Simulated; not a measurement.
Single sheet of SnO:

```xyz
4
Lattice="3.8206 0.0000 0.0000 0.0000 3.8206 0.0000 0.0000 0.0000 30.6334" Properties=species:S:1:pos:R:3 pbc="T T F"
Sn    1.9103    0.0000   14.1347
O     0.0000    0.0000   15.3167
O     1.9103    1.9103   15.3167
Sn    0.0000    1.9103   16.4987
```

All numbers below come from an electronic-structure code, DFT PBE+D3(BJ), scalar-relativistic, plane waves, PAW. Settings: cutoff 420 eV, Γ-centred mesh 6×6×1 on the computed 8-atom cell, Gaussian smearing of 0.02 eV; no spin polarisation. The sheet is isolated along c (Coulomb cut-off).

Two copies are stacked at this cell; shifts count in fractions of a and b, turns are about the origin, and heights relax. Binding counts from two free sheets, negative where bound; one atom of each layer keeps its place in the plane.

(1) What binding, spacing and gap does each stacking have?

Answers

(1)
```csv
stacking,binding (meV/Å²),centre to centre (Å),between outer atoms (Å),gap (mesh and path)
"Upper layer shifted by (0, 0)",-32.4,4.82,2.48,1.04 eV
"Upper layer shifted by (0.5, 0.5)",-7.0,6.84,4.47,2.51 eV
"Upper layer shifted by (0.5, 0)",-12.3,5.98,3.62,1.84 eV
```

Wall-clock times, where recorded: PBE+D3(BJ) cell relaxation (2 runs, 4 atoms), 15 to 58 s each; PBE+D3(BJ) relaxation (3 runs, 8 atoms), 2.4 to 3.3 min each. They ran on 2 threads of various AMD EPYC and Arm Neoverse processors. This isn't a like-for-like benchmark. The hosts were shared, and the program was a development build.
